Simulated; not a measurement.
**ZnO: other elements on the same sites**

The structure type of ZnO is kept and its elements are changed: Zn → Cd. Wanted are volume, gap and formation energy of each.

Program: an electronic-structure code. Level of theory: DFT r2SCAN, scalar-relativistic, plane waves, PAW. These are calculated values, not measurements.

2 further runs of the same task are left out: 2 set aside as unsound or not needed.

### 1 The starting structure

It takes space group P6_3mc (No. 186, hexagonal). The conventional cell has a = 3.235 Å, b = 3.235 Å, c = 5.212 Å, α = 90.00°, β = 90.00°, γ = 120.00°. Around Zn (site symmetry 3m) lie 4 O at 1.97 to 1.98 Å. Around O (site symmetry 3m) lie 4 Zn at 1.97 to 1.98 Å.

Structure file:

```cif
data_structure
_symmetry_space_group_name_H-M 'P6_3mc'
_symmetry_Int_Tables_number 186
_cell_length_a 3.2349
_cell_length_b 3.2349
_cell_length_c 5.2123
_cell_angle_alpha 90.000
_cell_angle_beta 90.000
_cell_angle_gamma 120.000
_cell_volume 47.24
loop_
_atom_site_label
_atom_site_type_symbol
_atom_site_symmetry_multiplicity
_atom_site_Wyckoff_symbol
_atom_site_fract_x
_atom_site_fract_y
_atom_site_fract_z
_atom_site_occupancy
Zn1 Zn 2 b 0.66667 0.33333 0.50043 1
O1 O 2 b 0.66667 0.33333 0.87988 1
```

It goes back to an entry of the Materials Project.

It is the result of an earlier relaxation at this level (volume 11.81 Å³/atom; gap on the mesh: 1.24 eV).

### 2 Zn → Cd: the starting cell

CdO starts from the relaxed positions of ZnO, with all lengths scaled by 1.073, a guess from tabulated radii.

### 3 Probe: one point at the start (CdO)

input.yaml reads:

```yaml
crystal:
  lattice:
    - [3.4719530219, 0.0, 0.0]
    - [-1.7359765109, 3.0067995177, 0.0]
    - [0.0, 0.0, 5.5943222376]
  atoms:
    - { symbol: Cd, position: [0.6666666667, 0.3333333333, 0.5004294475] }
    - { symbol: Cd, position: [0.3333333333, 0.6666666667, 0.0004294475] }
    - { symbol: O, position: [0.6666666667, 0.3333333333, 0.8798805525] }
    - { symbol: O, position: [0.3333333333, 0.6666666667, 0.3798805525] }
basis:
  ecutwfc: 500
kpoints:
  mp_grid: { grid: [6, 6, 4] }
hamiltonian:
  xc: r2scan
scf:
  occupations: { method: gaussian, width: 0.1 }
output:
  forces: true
  stress: true
  eigenvalues: true
```

Command:

```sh
$ dft run input.yaml --threads 1 --pin off --max-ram 2560MiB --backend cpu --events-out ev --progress --plain --runs-dir out
```

The session goes on with these runs: coarse relaxation (CdO); relaxing cell and atoms (CdO); the gap over the whole zone (CdO).

**Question.** What will these runs give? Wanted: Zn → Cd.

The runs gave:

| quantity | value |
| --- | --- |
| Zn → Cd (CdO) | 16.25 Å³/atom, gap 0.18 eV, ΔH_f -1.18 eV/atom |

**Reading.** The volume per atom moves by +37.6 % with Zn → Cd. Both keep a gap; it moves in CdO, from 1.24 to 0.18 eV. ZnO has the lowest formation energy in this structure (-1.64 eV/atom). A negative value alone does not show stability: other structures and competing compounds were not computed.

Time and hardware: 6 timed runs behind this (inputs of 4 atoms) took 7.3 s to 2.3 min of wall time each (median 31 s), on one thread of Intel Xeon at 2.5 GHz (Skylake/Cascade Lake) or virtual AMD Turin (Zen 5). Among them: r2SCAN single point, 7.3 s; r2SCAN cell relaxation (3 runs), 27 s to 2.3 min each. This isn't a like-for-like benchmark. The hosts were shared, so the times are rough. The program was a development build.
